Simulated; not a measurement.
Te2Au:

```xyz
3
Lattice="3.5974 -2.2073 0.0000 3.5974 2.2073 0.0000 -0.0034 0.0000 5.0703" Properties=species:S:1:pos:R:3 pbc="T T T"
Au    0.0000    0.0000    0.0000
Te    2.2326    0.0000    3.6084
Te    4.9587    0.0000    1.4619
```

Base run:

| Quantity | Value |
| --- | --- |
| Program | unnamed code |
| Functional | PBEsol |
| Potentials or basis | built-in PAW |
| Cutoff | 420 eV |
| Density cutoff | 1680 eV |
| k mesh | 5 × 5 × 4 |
| Occupations | fermi-dirac, width 0.05 eV |
| Spin | spin-orbit coupling, no magnetisation |

Its results: band gap on the k mesh none (metal or under the smearing width); pressure -2.4 GPa; largest force 0.097 eV/Å.

Question: After a change of settings the same cell gave: band gap on the k mesh none (metal or under the smearing width); pressure -4.1 GPa; largest force 0.053 eV/Å. Which change was it?
A. functional from PBEsol to LDA
B. k mesh from 5 × 5 × 4 to 7 × 7 × 5; spin from spin-orbit coupling, no magnetisation to no spin polarisation; potential files from those of the base run to others of the same set
C. k mesh from 5 × 5 × 4 to 7 × 7 × 5
D. functional from PBEsol to r2SCAN; cutoff from 420 eV to 500 eV; density cutoff from 1680 eV to 2000 eV

Answer: A.

LDA binds more tightly than PBEsol, so the same cell stands under less pressure.

Caveats: the PAW data sets come from PBE, with cores solved anew for the run's functional, which leaves a small shift of forces and pressure.

Not every run made on this cell is shown here.

Time and hardware: 5 timed runs behind this (inputs of 3 atoms) took 16 s to 2.3 min of wall time each (median 2.1 min), on 2 threads of various AMD EPYC, Arm Neoverse and Intel Xeon processors. For example: PBEsol band structure with spin-orbit coupling (2 runs), 29 s to 2.3 min each; LDA band structure with spin-orbit coupling, 2.3 min. This isn't a like-for-like benchmark. The hosts were shared with other jobs. The program was a development build.
